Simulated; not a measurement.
Cd₂TeSe (P3m1) from a database of computed structures, relaxed with r2SCAN. The symmetry is P3m1 (No. 156, trigonal); conventional cell a = 4.487 Å, c = 7.339 Å, 32.00 Å³ an atom. Cd is surrounded by 1 Se at 2.66 Å and 3 Te at 2.80 Å; Cd is surrounded by 3 Se at 2.71 Å and 1 Te at 2.84 Å; Te is surrounded by 4 Cd at 2.80–2.84 Å; Se is surrounded by 4 Cd at 2.66–2.71 Å.

```cif
data_structure
_symmetry_space_group_name_H-M 'P3m1'
_symmetry_Int_Tables_number 156
_cell_length_a 4.4874
_cell_length_b 4.4874
_cell_length_c 7.3392
_cell_angle_alpha 90.000
_cell_angle_beta 90.000
_cell_angle_gamma 120.000
_cell_volume 127.99
loop_
_atom_site_label
_atom_site_type_symbol
_atom_site_symmetry_multiplicity
_atom_site_Wyckoff_symbol
_atom_site_fract_x
_atom_site_fract_y
_atom_site_fract_z
_atom_site_occupancy
Cd1 Cd 1 c 0.66667 0.33333 0.48355 1
Cd2 Cd 1 a 0.00000 0.00000 0.01510 1
Te1 Te 1 a 0.00000 0.00000 0.62780 1
Se1 Se 1 c 0.66667 0.33333 0.12155 1
```

The questions ask for values computed with a PAW code on this geometry. Non-magnetic throughout; all numbers are computed.

Given (6×6×4 mesh): The PBE gap is direct at Γ: 0.21 eV.

Problem. Estimate the gap with PBE+SOC on 6×6×4.

Solution. PBE+SOC gives a direct gap of 0.02 eV at Γ. (With 0.02 eV of smearing so small a gap leaves both edges partly filled, and it could close between the points sampled.) The gap differs by -0.19 eV from PBE's.

Problem. What does r2SCAN give for the gap (6×6×4 mesh)?

Solution. With r2SCAN the gap is 0.67 eV and direct, at Γ. The gap differs by +0.46 eV from PBE's.

Problem. How does the gap change from PBE to HSE06 (6×6×2)?

Solution. With HSE06 the gap is 1.04 eV and direct, at Γ. The gap differs by +0.83 eV from PBE's.

Problem. What does PBE0 give for the gap (6×6×2 mesh)?

Solution. PBE0 gives a direct gap of 1.65 eV at Γ. The gap differs by +1.44 eV from PBE's.

Only the levels marked +SOC include spin-orbit coupling.

The meshes of the hybrids are coarse, so their gaps aren't converged to the digits shown.

Gaps under 0.1 eV (PBE+SOC) can't be told from a closed one: the bands may be in normal order or already inverted, which a gap's size doesn't show.

Time and hardware: 7 timed runs behind this (inputs of 4 atoms) took 13 s to 2.3 min of wall time each (median 48 s), on 2 threads of Arm Neoverse V1 or Arm Neoverse V2. For example: r2SCAN single point, 13 s; PBE band structure, 14 s; PBE relaxation, 23 s; r2SCAN relaxation, 52 s; HSE06 single point, 2.2 min; PBE0 single point, 2.3 min. Launch command: `dft run input.yaml --threads 2 --pin off --max-ram 2211MiB --backend cpu --events-out ev --progress --plain --runs-dir out`. Each time covers all that its run computed. The hosts were shared, and the program was a development build.
